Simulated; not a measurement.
## P: clamped-ion strain scan

Theory: DFT PBEsol, scalar-relativistic, plane waves, PAW. Settings: plane waves to 420 eV, k-mesh 8×1×6 (Γ-centred), Gaussian smearing 0.05 eV. No spin polarisation. Energies are free energies at this smearing, counted from the undisturbed cell; pressure is positive in compression.

The undisturbed cell (relaxed at this level; this form isn't the usual structure):

```
CELL_PARAMETERS angstrom
3.28437 0.00000 0.00000
0.00000 34.87475 0.00000
0.00000 0.00000 4.43691
ATOMIC_POSITIONS crystal
P 0.00000 0.96969 0.58262
P 0.00000 0.03031 0.41738
P 0.50000 0.03031 0.08262
P 0.50000 0.96969 0.91738
```

The cell holds layers and no dispersion correction was added, so their binding is poorly described.

The cell is strained by ε times the Voigt pattern (0, 0, 1, 0, 0, 0) (xx, yy, zz, yz, xz, xy; engineering shear) with fractional coordinates fixed.

```tsv
ε	ΔE (meV/atom)	stress summed along the pattern (GPa, tension positive)	pressure (GPa)	gap on the mesh (eV)
-0.0400	13.6	-0.87	0.5	0.42
-0.0300	7.6	-0.65	0.4	0.49
-0.0200	3.4	-0.43	0.2	0.56
-0.0100	0.8	-0.21	0.1	0.63
0.0000	0.0	0.00	0.0	0.70
0.0100	0.8	0.20	-0.1	0.77
0.0200	3.2	0.41	-0.2	0.85
0.0300	7.2	0.60	-0.3	0.92
0.0350	9.8	0.70	-0.4	0.96
0.0400	12.7	0.79	-0.4	0.99
```

Cost: 10 of the runs behind this (PBEsol single point; inputs of 4 atoms) took 4.8 to 8.6 s of wall time each (median 6.7 s), on 1 to 2 threads of AMD EPYC 7R43 (Zen 3) or Intel Xeon Platinum 8488C (Sapphire Rapids). The hosts were shared, so the times are rough. The program was a development build.
